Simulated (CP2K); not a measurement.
Here is a CP2K 2026.2 calculation.

The input zr2ir_vcrelax.inp:

```
&GLOBAL
  PROJECT zr2ir_vcrelax
  RUN_TYPE CELL_OPT
  PRINT_LEVEL LOW
&END GLOBAL
&FORCE_EVAL
  METHOD QS
  STRESS_TENSOR ANALYTICAL
  &DFT
    BASIS_SET_FILE_NAME BASIS_MOLOPT_UZH
    POTENTIAL_FILE_NAME GTH_POTENTIALS
    &MGRID
      CUTOFF 450
      REL_CUTOFF 60
      NGRIDS 5
    &END MGRID
    &QS
      METHOD GPW
      EPS_DEFAULT 1.0E-9
      EXTRAPOLATION USE_PREV_P
    &END QS
    &KPOINTS
      SCHEME MONKHORST-PACK 5 5 5
      GAMMA_CENTERED T
    &END KPOINTS
    &SCF
      SCF_GUESS ATOMIC
      EPS_SCF 1.0E-6
      MAX_SCF 100
      ADDED_MOS 36
      CHOLESKY OFF
      EPS_EIGVAL 1.0E-7
      &DIAGONALIZATION ON
        ALGORITHM STANDARD
      &END DIAGONALIZATION
      &MIXING ON
        METHOD BROYDEN_MIXING
        ALPHA 0.4
        BETA 1.5
        NBUFFER 8
      &END MIXING
      &SMEAR ON
        METHOD FERMI_DIRAC
        ELECTRONIC_TEMPERATURE [K] 580.226
      &END SMEAR
    &END SCF
    &XC
      &XC_FUNCTIONAL
        &LDA_X
        &END LDA_X
        &LDA_C_PW
        &END LDA_C_PW
      &END XC_FUNCTIONAL
    &END XC
    &PRINT
      &KPOINTS ON
      &END KPOINTS
      &MULLIKEN ON
        &EACH
          CELL_OPT 0
        &END EACH
        ADD_LAST NUMERIC
      &END MULLIKEN
      &MO ON
        ENERGIES T
        OCCUPATION_NUMBERS T
        &EACH
          QS_SCF 0
          CELL_OPT 0
        &END EACH
        ADD_LAST NUMERIC
      &END MO
    &END PRINT
  &END DFT
  &SUBSYS
    &CELL
      A 5.4339863002 0.0000000000 0.0000000000
      B -2.3454001604 4.9017655185 0.0000000000
      C -1.5442930699 -2.4508827593 4.5974492630
      PERIODIC XYZ
    &END CELL
    &COORD
      SCALED
      Ir  0.2500000000 0.2500000000 0.0000000000
      Ir  0.7500000000 0.7500000000 0.0000000000
      Zr  0.1739740600 0.3260259400 0.5000000000
      Zr  0.8260259400 0.6739740600 0.5000000000
      Zr  0.3260259400 0.8260259400 0.1520518800
      Zr  0.6739740600 0.1739740600 0.8479481200
    &END COORD
    &KIND Ir
      BASIS_SET TZVP-MOLOPT-PBE-GTH-q17
      POTENTIAL GTH-PADE-q17
    &END KIND
    &KIND Zr
      BASIS_SET TZVP-MOLOPT-PBE-GTH-q12
      POTENTIAL GTH-PADE-q12
    &END KIND
    &PRINT
      &ATOMIC_COORDINATES ON
      &END ATOMIC_COORDINATES
      &CELL ON
      &END CELL
      &SYMMETRY ON
      &END SYMMETRY
    &END PRINT
  &END SUBSYS
  &PRINT
    &FORCES ON
    &END FORCES
    &STRESS_TENSOR ON
    &END STRESS_TENSOR
  &END PRINT
&END FORCE_EVAL
&MOTION
  &CELL_OPT
    OPTIMIZER BFGS
    MAX_ITER 40
    MAX_FORCE [eV*angstrom^-1] 0.03
    RMS_FORCE [eV*angstrom^-1] 0.03
    MAX_DR 1.0E-2
    RMS_DR 1.0E-2
    EXTERNAL_PRESSURE [bar] 0.0
    PRESSURE_TOLERANCE [bar] 200
    KEEP_SPACE_GROUP T
  &END CELL_OPT
  &PRINT
    &TRAJECTORY ON
    &END TRAJECTORY
    &CELL ON
    &END CELL
    &FORCES ON
    &END FORCES
    &STRESS ON
    &END STRESS
    &RESTART OFF
    &END RESTART
    &RESTART_HISTORY OFF
    &END RESTART_HISTORY
  &END PRINT
&END MOTION
```

Potentials or basis: GTH_POTENTIALS Ir GTH-PADE-q17, Zr GTH-PADE-q12; TZVP-MOLOPT-PBE-GTH basis.

Command:

```console
$ OMP_NUM_THREADS=1 mpirun -n 2 cp2k.psmp -i zr2ir_vcrelax.inp -o zr2ir_vcrelax.out
```

What does it give for the Mulliken charges?

Ir -0.58; Zr +0.29 e.

Estimate the band gap on the k mesh.

none (metal or under the smearing width).

Forces in eV/Å, atoms in the order of the input:
```
Ir  -0.034  0.020 -0.003
Ir   0.034 -0.020  0.003
Zr  -0.023  0.014 -0.015
Zr   0.023 -0.014  0.015
Zr   0.062  0.072 -0.011
Zr  -0.062 -0.072  0.011
```

Caveat: the basis of atomic orbitals isn't converged, which shifts pressures, moduli and gaps. The run has no spin-orbit coupling, so splittings on Ir are missing.

Cost: the LDA cell relaxation behind this (6 atoms in its input) took 49 min of wall time on 2 MPI ranks of Intel Xeon at 2.7 GHz. The host was shared with other jobs, which can slow a run.
